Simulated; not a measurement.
# Energy landscape near a SrAl₂H₂ structure

These are results of DFT PBE, scalar-relativistic, plane waves, PAW, not measurements.

Cutoff 420 eV; k points 8×8×8 on the computed 5-atom cell (Γ-centred); Gaussian smearing, width 0.10 eV; no spin polarisation.

Reference cell:

```yaml
crystal:
  lattice:
    - [4.52530, 0.00000, 0.00000]
    - [-2.26265, 3.91902, 0.00000]
    - [0.00000, 0.00000, 4.72140]
  atoms:
    - { symbol: Sr, position: [0.00000, 0.00000, 0.00000] }
    - { symbol: Al, position: [0.33333, 0.66667, 0.45890] }
    - { symbol: Al, position: [0.66667, 0.33333, 0.54110] }
    - { symbol: H, position: [0.33333, 0.66667, 0.09760] }
    - { symbol: H, position: [0.66667, 0.33333, 0.90240] }
```

Each variant moves atoms of this cell by the vectors given, if any (Å), and then applies a symmetric strain (tensor components, Cartesian axes). The reference cell isn't relaxed at this level. Energies are per atom at zero smearing, counted from the lowest variant. Pressure is positive in compression.

1. strain (xx yy zz yz xz xy, %) -0.43 0.43 -0.21 -0.01 -0.23 0.27; moves: Sr1 (0.026, 0.011, 0.004); Al2 (-0.024, 0.002, -0.021); Al3 (0.007, 0.000, 0.002); H4 (-0.006, -0.040, 0.000); H5 (-0.004, 0.028, 0.016)
2. strain (xx yy zz yz xz xy, %) -9.70 1.25 -2.66 0.15 0.00 0.00; moves: Sr1 (0.000, 0.020, -0.009); Al2 (0.000, 0.023, -0.007); Al3 (0.000, 0.001, -0.016); H4 (0.000, -0.021, 0.045); H5 (0.000, -0.023, -0.013)
3. strain (xx yy zz yz xz xy, %) -3.92 -3.64 -2.28 0.88 0.48 0.05; moves: Sr1 (-0.011, -0.024, 0.016); Al2 (0.026, 0.007, -0.030); Al3 (-0.003, 0.020, -0.011); H4 (-0.016, 0.019, 0.011); H5 (0.005, -0.022, 0.014)
4. strain (xx yy zz yz xz xy, %) -0.99 -3.83 -4.14 1.35 -0.88 -0.63; moves: Sr1 (0.024, 0.033, 0.005); Al2 (-0.020, -0.026, -0.018); Al3 (0.021, 0.001, 0.021); H4 (-0.016, 0.006, -0.005); H5 (-0.009, -0.014, -0.003)

```json
{"variant": "1", "ΔE (meV/atom)": "0.0", "P (GPa)": "0.45", "largest force (eV/Å)": "0.42", "space group": "P1"}
{"variant": "2", "ΔE (meV/atom)": "82.6", "P (GPa)": "8.94", "largest force (eV/Å)": "0.89", "space group": "Cm"}
{"variant": "3", "ΔE (meV/atom)": "37.2", "P (GPa)": "6.98", "largest force (eV/Å)": "0.80", "space group": "P1"}
{"variant": "4", "ΔE (meV/atom)": "37.9", "P (GPa)": "6.47", "largest force (eV/Å)": "0.93", "space group": "P1"}
```

Timing: 4 timed runs behind this (PBE single point; inputs of 5 atoms) needed 19 to 52 s of wall time each, on one thread (processor not recorded). Launch command: `dft run input.yaml --threads 1 --pin off --max-ram 1331MiB --backend cpu --events-out ev --progress --plain --runs-dir out`. The program was a development build.
